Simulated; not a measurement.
The system is CaHI.

```
I Ca H
1.0
     4.07100    0.00000    0.00000
     0.00000    4.07100    0.00000
     0.00000    0.00000    8.94100
I Ca H
2 2 2
Direct
  0.50000 0.00000 0.32500
  0.00000 0.50000 0.67500
  0.50000 0.00000 0.84000
  0.00000 0.50000 0.16000
  0.50000 0.50000 0.00000
  0.00000 0.00000 0.00000
```

Base run:

```yaml
Program: an electronic-structure code
Functional: LDA
Potentials_or_basis: all-electron LAPW, scalar-relativistic
Cutoff: 139 eV
Density_cutoff: 556 eV
Basis_error_allowed: 0.002 eV/atom
k_mesh: 7 × 7 × 3
Occupations: fermi-dirac, width 0.05 eV
Spin: no spin polarisation
```

Its results: band gap on the k mesh 3.18 eV, indirect (least direct gap 3.21 eV); pressure -4.2 GPa; largest force 0.826 eV/Å.

Problem. After a change of settings the same cell gave: band gap on the k mesh 3.85 eV, indirect (least direct gap 3.86 eV); pressure -1.4 GPa; largest force 0.923 eV/Å. Which change was it?
A. functional from LDA to PBEsol; basis error allowed from 0.002 eV/atom to 0.001 eV/atom
B. functional from LDA to r2SCAN
C. functional from LDA to PBEsol

Solution. B.

r2SCAN gives the wider gap, since meta-GGAs in the generalised Kohn-Sham scheme recover part of the derivative discontinuity.

Caveats: spin-orbit coupling is left out, which moves the levels of the heavy elements.

Not every run made on this cell is shown here.

Wall times with 6 atoms in the input: PBEsol single point, 3.1 s; LDA band structure, 16 s; PBEsol band structure, 19 s; r2SCAN band structure, 21 s. They ran on 4 threads of Intel Xeon 6975P-C (Granite Rapids) or Intel Xeon at 2.5 GHz (Skylake/Cascade Lake). Each time covers all that its run computed. The hosts were shared with other jobs. The program was a development build.
